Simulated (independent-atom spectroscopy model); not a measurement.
Data sheet for Mn₂AlB₂ from an independent-atom model

Density 5.648 g/cm³ (from a cell in the Crystallography Open Database); formula mass 158 g/mol; mass fractions Mn 69.3 %, Al 17.0 %, B 13.6 %.

**Photoelectron survey.** Simulated without chemical shifts from Dirac-Slater cross sections, dipole angular factors and TPP-2M paths; analyser transmission is flat. The TPP-2M gap parameter is set to 0, which shortens the paths if the solid is an insulator. At this photon energy non-dipole terms are ignored and TPP-2M is extrapolated. Listed are full shells bound by more than 14 eV, with kinetic energy above 150 eV and area above 1 % of the strongest (a doublet is listed only if both partners pass the cuts on binding and kinetic energy, and then whole if its stronger partner passes 1 %); Auger lines and the 2s levels of N, O and F are left out, and shallow levels are bands in real solids.

Conditions: photon energy 9251.7 eV, 54.7° between source and analyser.

Peaks as binding energy (eV) (assignment, relative intensity): 47.2 (Mn 3p, 1.4), 82.3 (Mn 3s, 2.8), 638.7 (Mn 2p3/2, 6.7), 649.9 (Mn 2p1/2, 3.6), 769.1 (Mn 2s, 18.5), 1559.0 (Al 1s, 10.6), 6539.0 (Mn 1s, 100.0).

**X-ray fluorescence.** Simulated primary fluorescence of a thick homogeneous sample (Sherman equation, xraylib cascade cross sections); no secondary enhancement or detector response. Only a fixed set of main lines is modelled (Kα, Kβ; from Sc Lℓ, Lη, Lα, Lβ1-4,6,15, Lγ1-3; from Gd Mα and Mβ, which are rough), and Siegbahn partners within 80 eV are merged at their weighted mean. Lines under 1 keV or 0.3 % are left out.

Conditions: 17.479 keV photons, incidence 45°, take-off 45° from the surface.

| energy (keV) | assignment | relative intensity | depth (μm) |
| --- | --- | --- | --- |
| 5.895 | Mn Kα1,2 | 100.0 | 13 |
| 6.490 | Mn Kβ1,3 | 16.3 | 15 |

The depth is the 1/e sampling depth of each line in this geometry.

**X-ray optical constants.** With n = 1 − δ + iβ, δ and β are computed by summing Henke factors over the formula unit; they are rough near edges. The attenuation length counts photoabsorption alone, and no critical angle is given where β exceeds 0.3 δ.

| hν (eV) | δ | β | attenuation length (μm) | critical angle (°) |
| --- | --- | --- | --- | --- |
| 91.84 | 4.549e-02 | 2.895e-02 | 0.0371 | – |
| 130 | 2.690e-02 | 1.841e-02 | 0.0412 | – |
| 299 | 8.479e-03 | 3.071e-03 | 0.107 | – |
| 392.4 | 5.007e-03 | 1.275e-03 | 0.197 | 5.73 |
| 524.9 | 2.603e-03 | 4.842e-04 | 0.388 | 4.13 |
| 603 | 1.621e-03 | 3.047e-04 | 0.537 | 3.26 |
| 1486.7 | 4.648e-04 | 8.315e-05 | 0.798 | 1.75 |
| 5414.7 | 3.541e-05 | 9.357e-07 | 19.5 | 0.482 |
| 6403.8 | 2.384e-05 | 4.995e-07 | 30.8 | 0.396 |
| 18000 | 3.368e-06 | 6.538e-08 | 83.8 | 0.149 |
| 22162.9 | 2.217e-06 | 2.907e-08 | 153 | 0.121 |

The total electron density is 1.57 per Å³.

**Core-loss edges.** Calculated core-loss signals from Born partial cross sections, each subshell integrated from its own tabulated edge; fine structure, white lines and giant resonances are missing. Listed are K, p, d and f edges from 35 to 3200 eV; where a pair is split by more than 0.35 of the window only the lower edge is given, and overlap of windows is ignored.

Conditions: 80 keV beam, collection semi-angle 10 mrad, window 200 eV.

| edge (eV) | assignment | relative intensity | cross section (b) |
| --- | --- | --- | --- |
| 47 | Mn M2,3 | 68.4 | 69600 |
| 72 | Al L2,3 | 100.0 | 203000 |
| 188 | B K | 16.8 | 17100 |
| 639 | Mn L2,3 | 4.4 | 4510 |
| 1559 | Al K | 0.049 | 100 |
